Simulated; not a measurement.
## NiS under changes of volume

One of the cells (13.562 Å³/atom); the others are scaled copies at fixed shape and fractional positions:

```xyz
4
Lattice="3.4250 0.0000 0.0000 -1.7125 2.9661 0.0000 0.0000 0.0000 5.3400" Properties=species:S:1:pos:R:3 pbc="T T T"
Ni    0.0000    0.0000    2.6700
Ni    0.0000    0.0000    0.0000
S     1.7125    0.9887    4.0050
S     0.0000    1.9774    1.3350
```

```yaml
Program: an electronic-structure code
Functional: PBEsol
Potentials_or_basis: built-in PAW
Cutoff: "420 eV (not typed: the program's choice for these potentials)"
k_mesh: 9 × 9 × 5
Occupations: fermi-dirac, width 0.05 eV
Spin: collinear spin, ferromagnetic start
Starting_moments: "[1.0, 1.0, 0.0, 0.0] μB"
```

```tsv
volume (Å³/atom)	energy over the lowest point (meV/atom)	pressure (GPa)
12.749	0.00	0.1
13.020	?	?
13.291	10.42	-6.0
13.562	22.68	-8.5
13.834	38.94	-10.7
14.105	58.73	-12.6
14.376	81.66	-14.4
```

Question: What does the run at 13.020 Å³/atom give?

Answer: Energy over the lowest point 2.67 meV/atom; pressure -3.1 GPa.

Worked out: A Birch-Murnaghan fit of order 3 (a polynomial in V^(-2/3)) to the other rows has its minimum at 12.75 Å³/atom with B0 = V·E''(V) = 158 GPa and B' = 4.6 at fixed shape and positions, which overstates the stiffness. It gives 2.69 meV/atom at 13.020 Å³/atom, against the run's 2.67, and -dE/dV = -3.1 GPa, against -3.1.

Energies are extrapolated to zero smearing.

Caveats: the PAW data sets come from PBE, with cores solved anew for the run's functional, which leaves a small shift of forces and pressure; the starting moments weren't kept.

Time and hardware: 7 timed runs behind this (PBEsol single point; inputs of 4 atoms) needed 4.4 to 6.2 s of wall time each (median 4.8 s), on 2 threads of Arm Neoverse V2. Launch command: `dft run input.yaml --threads 2 --pin off --max-ram 5120MiB --backend cpu --events-out ev --progress --plain --runs-dir out`. The hosts were shared, so the times are rough. The program was a development build.
